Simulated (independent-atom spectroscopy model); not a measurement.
## Li₂GeO₃: microprobe k-ratios

Material: Li₂GeO₃, density 3.493 g/cm³ (from a cell in the Crystallography Open Database). k-ratios are calculated against notional pure-element standards by Monte Carlo with 8000 tracks; absorption is included, secondary fluorescence is not, and H to Be give no line. Absorption of lines under 1 keV comes from tables that are poor there, so their k-ratios are uncertain by tens of per cent; lines near an edge of the matrix are ill-defined too.

Input settings:

```yaml
task: "epma"
elements: ["Li", "Ge", "O"]
counts: [2, 1, 3]
density: 3.493   # g/cm^3
beam_energy: 15.0   # keV
take_off_angle: 52.5   # deg
```

Beam 15 keV at normal incidence, take-off angle 52.5°.

```csv
line,mass share (%),k-ratio,k / mass fraction,escaping fraction,mean depth (nm)
Ge Lα,54.0,0.423,0.78,0.68,540
O Kα,35.7,0.225,0.63,0.40,570
```

Run: 0.54 s of CPU time on 1 thread of Intel(R) Xeon(R) Processor @ 2.60GHz (shared host), peak memory 0.87 GiB. The time includes the standards where they had not yet been cached.
